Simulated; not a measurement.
Runs of the program on MgS3. Symmetry: Pmm2, No. 25, orthorhombic system. The conventional cell has a = 4.231 Å, b = 4.830 Å, c = 3.664 Å, α = 90.00°, β = 90.00°, γ = 90.00°. S (site symmetry mm2) has 2 S at 2.44 Å and 2 Mg at 2.69 Å as nearest neighbours. S (site symmetry mm2) has 2 S at 2.25 Å and 2 Mg at 2.56 Å as nearest neighbours. S (site symmetry mm2) is surrounded by 4 S at 2.25 to 2.44 Å. Around Mg (site symmetry mm2) lie 6 S at 2.56 to 2.91 Å. The cell comes from a database or a generator and needn't be the stable form of this composition.

```csv
task,level,cell,cutoff (eV),points for each segment of the path,pressure (GPa),relaxed volume (Å³/atom),largest force (eV/Å)
relaxation of cell and atoms,PBEsol+D4,relaxed,420,-,0.0,17.77,-
relaxation of cell and atoms,PBEsol+D3(BJ),relaxed,420,-,0.0,17.49,0.01
band structure,r2SCAN,as given,500,14,(a),-,0.04
band structure,PBEsol,as given,420,14,-1.8,-,0.06
band structure,LDA,as given,420,14,-3.5,-,0.05
relaxation of cell and atoms,PBEsol+D3(BJ)+ATM,relaxed,420,-,0.0,(b),0.01
relaxation of cell and atoms,PBEsol,relaxed,420,-,0.0,18.21,-
```

Alike in all rows: potentials or basis built-in PAW; no spin polarisation; k mesh 6 × 6 × 7; smearing fermi-dirac 0.05 eV.

Question: Fill in the values left out.

Answer: (a) -0.1; (b) 17.58.

Caveats: the PAW data sets come from PBE, with cores solved anew for the run's functional, which leaves a small shift of forces and pressure; the plane-wave basis is chosen anew once the cell has moved, so the energies of steps on either side of that aren't comparable (some runs).

Not every run made on this cell is shown here.

Run times: 7 timed runs behind this (inputs of 4 atoms) took 19 to 36 s of wall time each (median 29 s), on 1 to 2 threads of various Arm Neoverse and Intel Xeon processors. Of these: LDA band structure, 19 s on 2 threads; r2SCAN band structure, 26 s on 2 threads; PBEsol cell relaxation, 29 s on 2 threads; PBEsol+D3(BJ) cell relaxation, 29 s on 2 threads; PBEsol+D4 cell relaxation, 30 s on 2 threads; PBEsol band structure, 36 s on one thread. This isn't a like-for-like benchmark. The hosts were shared, and the program was a development build.
